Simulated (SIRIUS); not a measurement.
## TiRu: single point with PBEsol

TiRu:

```
Ru Ti
1.0
     3.06700    0.00000    0.00000
     0.00000    3.06700    0.00000
     0.00000    0.00000    3.06700
Ru Ti
1 1
Direct
  0.00000 0.00000 0.00000
  0.50000 0.50000 0.50000
```

```json
{"Program": "SIRIUS 7.10.0", "Task": "single point", "Functional": "PBEsol", "Potentials or basis": "PseudoDojo 0.4.1 PBEsol standard (scalar relativistic)", "Cutoff": "1152 eV", "Density cutoff": "4606 eV", "k mesh": "9 × 9 × 9", "Occupations": "fermi-dirac, width 0.05 eV", "Spin": "no spin polarisation"}
```

The pressure is -4.4 GPa and the band gap on the k mesh is none (metal or under the smearing width).

Wall time 40 s on 1 thread of Arm Neoverse V2, on a shared host, peak memory 0.36 GiB.
